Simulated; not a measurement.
Al₂O₃: opening a crack plane

Al₂O₃, Pnnm, a = 4.629 Å, b = 9.609 Å, c = 2.995 Å. This isn't the usual stable structure of the compound. The program: r2SCAN, PAW, 500 eV, Γ-centred 7×5×3 mesh on 10 atoms, Gaussian smearing 0.05 eV; no spin polarisation. One cut on (010) per cell of 10 atoms is opened rigidly by x, between planes of Al and O that stand 1.63 Å apart; y is the energy per area (13.866 Å², 1 eV/Å² = 16.02 J/m²).

```tsv
x (Å)	y (J/m²)
0.00	0.000
0.25	0.735
0.50	2.111
0.75	3.535
1.00	?
1.50	6.341
2.00	6.996
3.00	7.416
4.50	7.604
6.00	7.685
```

Problem. Fit the universal binding curve y = W[1 − (1 + x/l) e^(−x/l)] to the other rows, give the peak stress, and predict the missing value.

Solution. Least squares gives W = 7.62 J/m² and l = 0.477 Å. The stress dy/dx peaks at x = l with W/(e l) = 58.8 GPa, for rigid faces. At x = 1.00: x/l = 2.096, y = 4.720 J/m². The run gave 4.790 J/m², so the fit is 0.070 J/m² too low, within twice the rms miss on the fitted rows (0.054 J/m²). Note that the gap is closed there and open in the run one row up.

Cost: 12 runs of about 9.1 core-minutes in all, on Arm Neoverse V2 (shared hosts).